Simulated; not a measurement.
# TiSi: equation of state with PBE

The system is TiSi.

```
Ti Si
1.0
     1.81618   -2.11762    0.00000
     1.81618    2.11762    0.00000
     0.00000    0.00000    3.80393
Ti Si
1 1
Cartesian
  1.8162 0.0000 0.0000
  0.0000 0.0000 1.9020
```

The cell comes from a database or a generator and needn't be the stable form of this composition.

```yaml
Program: an electronic-structure code
Task: equation of state
Functional: PBE
Potentials_or_basis: built-in PAW
Cutoff: 420 eV
Density_cutoff: 1680 eV
k_mesh: 10 × 10 × 7
Occupations: fermi-dirac, width 0.05 eV
Spin: no spin polarisation
```

```yaml
Equilibrium_volume: 14.64 Å³/atom
Bulk_modulus_at_fixed_shape_and_positions: 137 GPa
Pressure_derivative_of_the_bulk_modulus: 4.0
```

Energy against volume, from the lowest point:
```csv
volume (Å³/atom),energy (meV/atom)
13.752,25.32
14.045,10.96
14.337,2.70
14.630,0.00
14.922,2.33
15.215,9.20
15.508,20.18
```

All runs of the series together: 12 s on 2 threads of Arm Neoverse V1, with other jobs on the host.

Caveat: the cell was scaled at fixed shape and fractional positions, which overstates the stiffness of a crystal with free parameters, most of all of layers and chains.
